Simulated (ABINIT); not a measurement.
# TaO2 (P1) in ABINIT: convergence with tolvrs

Aim: find how far tolvrs must go before the results for TaO2 settle, at BLYP. This setting moves, with any that are tied to it; all else stays.

Everything below comes from runs of ABINIT 10.8.3 (patched build). Logs are shortened: lines on timing, memory, paths and dates and some standing lists are left out, and cuts for length are marked. The log counts tension as positive stress, the text compression.

## 1. The cell of the first run

The typed cell holds 6 atoms: a = 5.007 Å, b = 5.007 Å, c = 2.876 Å, α = 90.00°, β = 90.00°, γ = 90.00°.

The cell comes from a database or a generator and needn't be the stable form of this composition.

The cell isn't the ideal one: atoms moved at random, drawn with an rms of 0.05 Å.

## 2. With tolvrs 0.01

run.abi

```
pp_dirpath "./"
pseudos "Ta.upf, O.upf"

acell 5.007146 5.007146 2.876101 Angstrom
rprim
     1.0000000000     0.0000000000     0.0000000000
     0.0000000000     1.0000000000     0.0000000000
     0.0000000000     0.0000000000     1.0000000000
ntypat 2
znucl 73 8
natom 6
typat 1 1 2 2 2 2
xred
     0.4911620000     0.4997330000    -0.0005060000
     0.0075020000     0.0049860000     0.5027980000
     0.7855870000     0.7793040000    -0.0067800000
     0.2198870000     0.2219730000    -0.0141900000
     0.2796850000     0.7199280000     0.5077600000
     0.7122430000     0.2794570000     0.4877080000
chkprim 0
chksymtnons 0
tolsym 1.0e-6

ecut 42.0

kptopt 1
ngkpt 3 3 4
nshiftk 1
shiftk 0.0 0.0 0.0

ixc -106131

nband 30
occopt 6
tsmear 0.00183747

nstep 100
tolvrs 0.01

iomode 3
prtwf 0
prtden 0
prteig 0
prtebands 0
enunit 1
```

Potentials or basis: PseudoDojo NC SR PBE v0.5 standard.

The run is started by

```
$ abinit run.abi > log 2>&1
```

Wall time 85 s (1 thread of AMD EPYC 9R45 (Zen 5), shared host); peak memory 0.14 GiB.

The run converged. Its results:

```yaml
Free_energy: -5341.3681 eV
Pressure: 4.6 GPa
Largest_force: 1.843 eV/Å
Band_gap_on_the_k_mesh: none (metal or under the smearing width)
Valence_electrons_inside_the_program's_atomic_spheres: Ta 9.16; O 6.29, 6.39, 6.37, 6.31
```

## 3. With tolvrs 0.001

Edit run.abi of step 2 so:

```diff
@@ -37,3 +37,3 @@
 nstep 100
-tolvrs 0.01
+tolvrs 0.001
```

Potentials or basis: PseudoDojo NC SR PBE v0.5 standard.

The run is started by

```
$ abinit run.abi > log 2>&1
```

It took 94 s on 1 thread of AMD EPYC 9R45 (Zen 5), shared host; peak memory 0.14 GiB.

It converged, with:

| Item | Value |
| --- | --- |
| Free energy | -5341.3681 eV |
| Pressure | 4.6 GPa |
| Largest force | 1.841 eV/Å |
| Band gap on the k mesh | none (metal or under the smearing width) |
| Valence electrons inside the program's atomic spheres | Ta 9.16; O 6.29, 6.39, 6.37, 6.31 |

## 4. With tolvrs 0.0001

Edit run.abi of step 3 so:

```diff
@@ -37,3 +37,3 @@
 nstep 100
-tolvrs 0.001
+tolvrs 0.0001
```

The run is started by

```
$ abinit run.abi > log 2>&1
```

It took 1.7 min on 1 thread of AMD EPYC 9R45 (Zen 5), shared host; peak memory 0.14 GiB.

Results (log left out):

```
Free energy                                           : -5341.3681 eV
Pressure                                              : 4.6 GPa
Largest force                                         : 1.842 eV/Å
Band gap on the k mesh                                : none (metal or under the smearing width)
Valence electrons inside the program's atomic spheres : Ta 9.16; O 6.29, 6.39, 6.37, 6.31
```

## 5. With tolvrs 1e-05

Edit run.abi of step 4 so:

```diff
@@ -37,3 +37,3 @@
 nstep 100
-tolvrs 0.0001
+tolvrs 1.0e-5
```

The run is started by

```
$ abinit run.abi > log 2>&1
```

Wall time 1.9 min (1 thread of AMD EPYC 9R45 (Zen 5), shared host); peak memory 0.14 GiB.

Results (log left out):

| Property | Result |
| --- | --- |
| Free energy | -5341.3681 eV |
| Pressure | 4.6 GPa |
| Largest force | 1.842 eV/Å |
| Band gap on the k mesh | none (metal or under the smearing width) |
| Valence electrons inside the program's atomic spheres | Ta 9.16; O 6.29, 6.39, 6.37, 6.31 |

## 6. With tolvrs 1e-06

Edit run.abi of step 5 so:

```diff
@@ -37,3 +37,3 @@
 nstep 100
-tolvrs 1.0e-5
+tolvrs 1.0e-6
```

Potentials or basis: PseudoDojo NC SR PBE v0.5 standard.

The run is started by

```
$ abinit run.abi > log 2>&1
```

It took 1.9 min on 1 thread of AMD EPYC 9R45 (Zen 5), shared host; peak memory 0.14 GiB.

The run converged. Its results:

```yaml
Free_energy: -5341.3681 eV
Pressure: 4.6 GPa
Largest_force: 1.843 eV/Å
Band_gap_on_the_k_mesh: none (metal or under the smearing width)
Valence_electrons_inside_the_program's_atomic_spheres: Ta 9.16; O 6.29, 6.39, 6.37, 6.31
```

## 7. With tolvrs 1e-08

Edit run.abi of step 6 so:

```diff
@@ -37,3 +37,3 @@
 nstep 100
-tolvrs 1.0e-6
+tolvrs 1.0e-8
```

The run is started by

```
$ abinit run.abi > log 2>&1
```

Wall time 2.4 min (1 thread of AMD EPYC 9R45 (Zen 5), shared host); peak memory 0.14 GiB.

The run converged. Its results:

| Quantity | Value |
| --- | --- |
| Free energy | -5341.3681 eV |
| Pressure | 4.6 GPa |
| Largest force | 1.843 eV/Å |
| Band gap on the k mesh | none (metal or under the smearing width) |
| Valence electrons inside the program's atomic spheres | Ta 9.16; O 6.29, 6.39, 6.37, 6.31 |

## 8. With tolvrs 1e-10

Edit run.abi of step 7 so:

```diff
@@ -37,3 +37,3 @@
 nstep 100
-tolvrs 1.0e-8
+tolvrs 1.0e-10
```

The run is started by

```
$ abinit run.abi > log 2>&1
```

Run time: 2.4 min. Hardware: 1 thread of AMD EPYC 9R45 (Zen 5), shared host; peak memory 0.14 GiB.

Results (log left out):

* Free energy: -5341.3681 eV
* Pressure: 4.6 GPa
* Largest force: 1.843 eV/Å
* Band gap on the k mesh: none (metal or under the smearing width)
* Valence electrons inside the program's atomic spheres: Ta 9.16; O 6.29, 6.39, 6.37, 6.31

## 9. With tolvrs 1e-13

Edit run.abi of step 8 so:

```diff
@@ -37,3 +37,3 @@
 nstep 100
-tolvrs 1.0e-10
+tolvrs 1.0e-13
```

Potentials or basis: PseudoDojo NC SR PBE v0.5 standard.

The run is started by

```
$ abinit run.abi > log 2>&1
```

run.abo:

```text
.Version 10.8.3 of ABINIT
 Symmetries : space group P1 (#  1); Bravais aP (primitive triclinic)
================================================================================
 Values of the parameters that define the memory need of the present run
     intxc =       0    ionmov =       0      iscf =       7    lmnmax =       8
     lnmax =       8     mgfft =      60  mpssoang =       4    mqgrid =    3001
     natom =       6  nloc_mem =       1    nspden =       1   nspinor =       1
    nsppol =       1      nsym =       1    n1xccc =    2501    ntypat =       2
    occopt =       6   xclevel =       2
       mpw =        6360          nfft =      115200          nkpt =          19
================================================================================
================================================================================

--------------------------------------------------------------------------------
------------- Echo of variables that govern the present computation ------------
--------------------------------------------------------------------------------
 -outvars: echo values of preprocessed input variables --------
            acell      9.4621346124E+00  9.4621346124E+00  5.4350432004E+00 Bohr
              amu      1.80947900E+02  1.59994000E+01
          chkprim           0
      chksymtnons           0
             ecut      4.20000000E+01 Hartree
           enunit           1
              ixc     -106131
         kptrlatt        3    0    0      0    3    0      0    0    4
          kptrlen      2.17401728E+01
            natom           6
            nband          30
            ngfft          60      60      32
             nkpt          19
            nstep         100
             nsym           1
           ntypat           2
           occopt           6
           prtden           0
        prtebands           0
[... 201 lines left out ...]
 prteigrs : prtvol=0 or 1, do not print more k-points.

--- !EnergyTerms
iteration_state     : {dtset: 1, }
comment             : Components of total free energy in Hartree
kinetic             :  7.86357453639702E+01
hartree             :  3.76631191078789E+01
xc                  : -4.60456125898436E+01
Ewald energy        : -1.38606385543632E+02
psp_core            :  7.00294707093936E+00
local_psp           : -1.33887940956127E+02
non_local_psp       : -1.05342106980017E+00
internal            : -1.96291548616614E+02
'-kT*entropy'       : -1.07361205295972E-04
total_energy        : -1.96291655977819E+02
total_energy_eV     : -5.34136806767567E+03
band_energy         : -1.95353692454117E+01
...

 Cartesian components of stress tensor (hartree/bohr^3)
  sigma(1 1)= -1.24842157E-04  sigma(3 2)=  7.42565491E-06
  sigma(2 2)= -1.21890118E-04  sigma(3 1)= -4.39963810E-05
  sigma(3 3)= -2.26622262E-04  sigma(2 1)= -2.29680723E-05

-Cartesian components of stress tensor (GPa)         [Pressure=  4.6422E+00 GPa]
- sigma(1 1)= -3.67298308E+00  sigma(3 2)=  2.18470310E-01
- sigma(2 2)= -3.58613107E+00  sigma(3 1)= -1.29441822E+00
- sigma(3 3)= -6.66745713E+00  sigma(2 1)= -6.75744017E-01

== END DATASET(S) ==============================================================
================================================================================

 -outvars: echo values of variables after computation  --------
            acell      9.4621346124E+00  9.4621346124E+00  5.4350432004E+00 Bohr
           etotal     -1.9629165598E+02
            fcart      3.3769857466E-02  1.1882429769E-02  1.6081014969E-03
                      -3.2303184491E-02 -1.0411568275E-02 -4.1275032670E-03
                       1.6091958374E-02  1.8915278952E-02  3.4575379321E-04
                      -2.1670947092E-02 -2.0566844461E-02  4.4740387570E-03
                       1.7885082389E-02 -1.6174044694E-02 -6.0415239483E-03
                      -1.3772766647E-02  1.6354748708E-02  3.7411331682E-03
           strten     -1.2484215749E-04 -1.2189011754E-04 -2.2662226179E-04
                       7.4256549084E-06 -4.3996380999E-05 -2.2968072307E-05
           xangst      2.4593198437E+00  2.5022360920E+00 -1.4553071060E-03
                       3.7563609292E-02  2.4965629956E-02  1.4460978306E+00
                       3.9335488047E+00  3.9020889064E+00 -1.9499964780E-02
                       1.1010063125E+00  1.1114512191E+00 -4.0811873190E-02
                       1.4004236290E+00  3.6047846055E+00  1.4603690438E+00
                       3.5663046885E+00  1.3992819997E+00  1.4026974665E+00
             xred      4.9116200000E-01  4.9973300000E-01 -5.0600000000E-04
                       7.5020000000E-03  4.9860000000E-03  5.0279800000E-01
                       7.8558700000E-01  7.7930400000E-01 -6.7800000000E-03
                       2.1988700000E-01  2.2197300000E-01 -1.4190000000E-02
                       2.7968500000E-01  7.1992800000E-01  5.0776000000E-01
                       7.1224300000E-01  2.7945700000E-01  4.8770800000E-01
 Calculation completed.
```

Wall time 3 min (1 thread of AMD EPYC 9R45 (Zen 5), shared host); peak memory 0.14 GiB.

Results:

```
Free energy                                           : -5341.3681 eV
Pressure                                              : 4.6 GPa
Largest force                                         : 1.843 eV/Å
Band gap on the k mesh                                : none (metal or under the smearing width)
Valence electrons inside the program's atomic spheres : Ta 9.16; O 6.29, 6.39, 6.37, 6.31
```

## 10. Result

```csv
tolvrs,energy less the tightest run (meV/atom),SCF cycles,CPU time (s),peak memory (GiB)
0.01,0.00,10,85,0.14
0.001,0.00,11,94,0.14
0.0001,0.00,12,100,0.14
1e-05,0.00,13,110,0.14
1e-06,0.00,15,110,0.14
1e-08,0.00,16,140,0.14
1e-10,0.00,18,150,0.14
1e-13,0.00,21,180,0.14
```

Against the tightest run, the energy stays within 1 meV/atom from 0.01 on. The tightest run that finished is the yardstick and may itself not be fully converged.

Caveats: all runs use coarse meshes; the potentials were made for another functional, which shifts forces and pressure.
